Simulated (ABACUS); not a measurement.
## NbRu under changes of volume

One of the cells (15.210 Å³/atom); the others are scaled copies at fixed shape and fractional positions:

```
CELL_PARAMETERS angstrom
3.00000 0.00000 0.00000
0.00000 3.00000 0.00000
0.00000 0.00000 3.38000
ATOMIC_POSITIONS crystal
Ru 0.50000 0.50000 0.50000
Nb 0.00000 0.00000 0.00000
```

| Property | Result |
| --- | --- |
| Program | ABACUS 3.10.1 |
| Functional | PBE |
| Potentials or basis | PseudoDojo NC SR 0.4.1 PBE standard |
| Cutoff | 1143 eV |
| Density cutoff | 4572 eV |
| Basis | plane waves |
| k mesh | 9 × 9 × 8 |
| Occupations | fermi-dirac, width 0.05 eV |
| Spin | no spin polarisation |

| volume (Å³/atom) | energy over the lowest point (meV/atom) | pressure (GPa) |
| --- | --- | --- |
| 14.297 | 161.51 | 33.5 |
| 14.602 | 105.22 | 26.1 |
| 14.906 | 62.26 | 19.4 |
| 15.210 | 31.35 | 13.3 |
| 15.514 | ? | ? |
| 15.818 | 1.19 | 2.9 |
| 16.123 | 0.00 | -1.6 |

**Question.** What does the run at 15.514 Å³/atom give?

**Answer.** Energy over the lowest point 11.34 meV/atom; pressure 7.9 GPa.

Worked out: A Birch-Murnaghan fit of order 3 (a polynomial in V^(-2/3)) to the other rows has its minimum at 16.01 Å³/atom with B0 = V·E''(V) = 235 GPa and B' = 4.0 at fixed shape and positions, which overstates the stiffness. It gives 11.32 meV/atom at 15.514 Å³/atom, against the run's 11.34, and -dE/dV = 7.9 GPa, against 7.9.

Energies are extrapolated to zero smearing.

Cost: 7 timed runs behind this (PBE equation of state; inputs of 2 atoms) took 13 to 15 s of wall time each (median 13 s), on 4 MPI ranks of Intel Xeon Platinum 8488C (Sapphire Rapids). Launch command: `OMP_NUM_THREADS=1 mpirun -np 4 abacus > log`. The hosts were shared with other jobs.
